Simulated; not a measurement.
The system is BaFeO3.

```
CELL_PARAMETERS angstrom
4.02000 0.00000 0.00000
0.00000 4.02000 0.00000
0.00000 0.00000 4.02000
ATOMIC_POSITIONS crystal
Ba 0.00000 0.00000 0.00000
Fe 0.50000 0.50000 0.50000
O 0.50000 0.00000 0.50000
O 0.00000 0.50000 0.50000
O 0.50000 0.50000 0.00000
```

A run of the program on this cell left the log below. Logs are shortened: lines on timing, memory, paths and dates and some standing lists are left out, and cuts for length are marked.

```text
Warning: RAYON_NUM_THREADS=2 ignored (pool sized by the plan → 2); use --threads N
scf.n_extra_bands = 12 over 22 filled bands (N_el = 44.0): the run solves 34 bands
Engine: dft, x86_64-unknown-linux-gnu
Pseudopotentials: kind: paw
Pseudopotential: Ba, paw, valence charge 10, recommended cutoff 420 eV (normal), Ba.paw
Pseudopotential: Fe, paw, valence charge 16, recommended cutoff 420 eV (normal), Fe.paw
Pseudopotential: O, paw, valence charge 6, recommended cutoff 420 eV (normal), O.paw
Functional definition: BLYP
  parameter beta = 0.0042
  parameter a = 0.04918
  parameter b = 0.132
  parameter c = 0.2533
  parameter d = 0.349
  exchange = b88_x(beta = beta)
  correlation = lyp_c(a = a, b = b, c = c, d = d)
Crystal: 5 atoms, lattice volume = 64.965 Å³
Basis set: ecut = 420 eV, 1309 PW (Γ), exchange–correlation on 54×54×54 points (8 copies of the dense FFT grid, shifted against one another)
Bands: 34, of which v1, the nominal top of the filled ones, is band 22 counted from 1 (21 counted from 0)
Symmetry: 48 space group operations
Space group: Pm-3m (ITA 221), of the structure as read, at distance tolerance 4.0e-5 Å
Magnetic group: BNS 221.92 (UNI 1594), of the structure as read, at distance tolerance 4.0e-5 Å
k-points: 20 of 343
Non-local potential: Ba, projectors of the file, l = 0: 3, l = 1: 2, l = 2: 2, l = 3: 2
Non-local potential: Fe, projectors of the file, l = 0: 3, l = 1: 2, l = 2: 3, l = 3: 1
[... 32 lines left out ...]
  greatest PAW one-centre occupation: 1.002 electrons in one spin orbital (limit 2), on the Fe atom at site 1 (counted from 0), in its partial waves of l = 1
NSCF: frozen V_eff on 86 k-points
SCF converged after 13 iterations
Magnetization: 3.8380 μB (23.9190 up, 20.0810 down)
Absolute magnetization: 3.8936 μB (∫|ρ↑−ρ↓|, with the PAW one-centre terms)
Spin contamination: 0.0667 ħ² per cell (⟨S²⟩ above its minimum at these occupations)
Per-site moments (μB) at R_I (Å): [(0.012988149108565952, 1.1725598199025924), (2.957461466514564, 0.8291249999999999), (0.1911397077594921, 0.8291249999999999), (0.191139707759493, 0.8291249999999999), (0.19113970775949216, 0.8291249999999999)]
Free energy (F): -12167.057362 eV
Harris-Foulkes:  -12167.057362 eV  (|F-HF|=1.13e-8)
Internal energy: -12167.051819 eV  (E = F + TS)
E sigma→0 (E₀):  -12167.054590 eV
Entropy (-TS):   -0.005544 eV (-1.109 meV/atom)
Fermi energy:    10.489681 eV
--- Per-component energies (eV) ---
  E_band       = -311.249258
  E_kinetic    = 1032.591253
  E_local      = -4232.055422  (includes V_loc(G=0)·N_el)
  E_nonlocal   = 421.367830
  E_hartree    = 1730.617262
  E_xc         = -500.277465
  E_vxc        = -559.440104  (∫ρ·V_xc dr)
  E_paw        = -7102.028753  (= ΣΔE_a)
  E_vpaw       = -434.961728  (= ΣTr[D̂ρ^β])
  E_aug_tail   = 0.007865  (compensation charges beyond the density's cutoff)
  E_ewald      = -3517.373015
  E_core_change = 0.098626  (= ΣΔE_core)
  E_smearing   = -0.005544  (= −TS)
  E_closure    = -0.000000  (closes the sum)
  Σ components = -12167.057362   (vs F -12167.057362, Δ=0.00e0)
--- Forces (eV/Å), atoms counted from 1 ---
  atom   1  Ba    -0.00000000     0.00000000    -0.00000000
  atom   2  Fe     0.00000000    -0.00000000    -0.00000000
  atom   3  O     -0.00000000    -0.00000000    -0.00000000
  atom   4  O      0.00000000    -0.00000000    -0.00000000
  atom   5  O      0.00000000    -0.00000000    -0.00000000
  max |Σ_I F_I| component: 8.81e-29 eV/Å
--- Stress (GPa, compression-positive) ---
       -0.602303       0.000000       0.000000
       -0.000000      -0.602303       0.000000
        0.000000       0.000000      -0.602303
  P = ⅓ Tr σ = -0.6023 GPa (-6.023 kbar)
--- Band table (eV; the first three rows and the last of 40) ---
  k-point 0 ↑: bands = ["-79.4911", "-45.5386", "-45.5386", "-45.5386", "-14.5733", "-7.1416", "-6.1704", "-6.1704", "0.2927", "0.2927", "0.2927", "6.9334", "6.9334", "6.9334", "6.9952", "6.9952", "6.9952", "8.1302", "8.1302", "8.7791", "8.7791", "8.7791", "9.6720", "9.6720", "9.6720", "15.5616", "15.5616", "16.8634", "18.4561", "18.4561", "18.4561", "20.8261", "21.3304", "21.5656"]
  k-point 1 ↑: bands = ["-79.4911", "-45.5388", "-45.5386", "-45.5386", "-14.5536", "-7.1432", "-6.2097", "-6.1651", "0.3266", "0.3266", "0.3675", "6.2796", "6.8058", "6.8058", "6.9708", "6.9708", "6.9980", "8.1304", "8.4064", "8.6461", "8.8435", "8.8435", "9.6420", "9.6420", "9.7645", "15.8761", "15.9242", "17.3174", "18.4959", "18.7175", "18.7175", "20.9221", "21.2732", "21.5631"]
  k-point 2 ↑: bands = ["-79.4911", "-45.5392", "-45.5386", "-45.5386", "-14.5084", "-7.1729", "-6.2645", "-6.1530", "0.4055", "0.4055", "0.5314", "5.3951", "6.6199", "6.6199", "6.8174", "6.8174", "7.0041", "8.1308", "8.2760", "8.3729", "8.9586", "8.9586", "9.6133", "9.6133", "10.1734", "16.6075", "16.8293", "18.5158", "18.5931", "19.3129", "19.3129", "20.7294", "21.1341", "21.4052"]
  k-point 19 ↓: bands = ["-75.7837", "-41.9515", "-41.9515", "-41.9515", "-14.3261", "-6.0962", "-6.0024", "-6.0024", "-0.2364", "-0.2364", "-0.1392", "4.7012", "6.2119", "6.2119", "7.6388", "7.7893", "7.7893", "10.0959", "10.0959", "10.1726", "11.8364", "11.8534", "11.8534", "14.1630", "14.1630", "17.3447", "17.3751", "17.3751", "20.1381", "20.1381", "20.9196", "21.1615", "21.2144", "21.2144"]
```

**Question.** What input gives this log?

**Answer.** Band structure with BLYP, collinear spin, ferromagnetic start. The files as run (others can give the same):

input.yaml
```yaml
crystal:
  lattice:
    - [4.02, 0.0, 0.0]
    - [0.0, 4.02, 0.0]
    - [0.0, 0.0, 4.02]
  atoms:
    - { symbol: Ba, position: [0.0, 0.0, 0.0] }
    - { symbol: Fe, position: [0.5, 0.5, 0.5], spin: 3.0 }
    - { symbol: O, position: [0.5, 0.0, 0.5] }
    - { symbol: O, position: [0.0, 0.5, 0.5] }
    - { symbol: O, position: [0.5, 0.5, 0.0] }
hamiltonian:
  xc: blyp
  pseudopotentials: { kind: paw }
magnetization:
  spin_polarized: true
kpoints:
  mp_grid: { grid: [7, 7, 7] }
  band_path:
    path:
      - [[0.0, 0.0, 0.0], [0.0, 0.5, 0.0], [0.5, 0.5, 0.0], [0.0, 0.0, 0.0], [0.5, 0.5, 0.5], [0.0, 0.5, 0.0]]
      - [[0.5, 0.5, 0.0], [0.5, 0.5, 0.5]]
    npoints: 14
scf:
  occupations: { method: fermi_dirac, width: 0.05 }
  n_extra_bands: 12
output:
  forces: true
  stress: true
  eigenvalues: true
  fatbands: true
  write_density: true
  write_potential: true
  elf: true
  volumetric_format: npy
```

Potentials or basis: built-in PAW.
Command:
```bash
$ dft run input.yaml --threads 2 --pin off --max-ram 5632MiB --backend cpu --events-out ev --progress --plain --runs-dir out
```

Caveat: the pressure holds a Pulay correction of +0.6 GPa for the finite cutoff; spin-orbit coupling is left out, which moves the levels of the heavy elements; a cell with one magnetic atom can't hold antiferromagnetic order, which such compounds often take; semilocal functionals often make such compounds metallic where correlation or magnetic order opens a gap, which also shifts bond lengths; the PAW data sets come from PBE, with cores solved anew for the run's functional, which leaves a small shift of forces and pressure.

The BLYP band structure behind this (5 atoms in its input) took 8 s (wall time) on 2 threads of Intel Xeon Platinum 8488C (Sapphire Rapids), with a peak memory of 0.48 GiB. The host was shared, and the program was a development build.
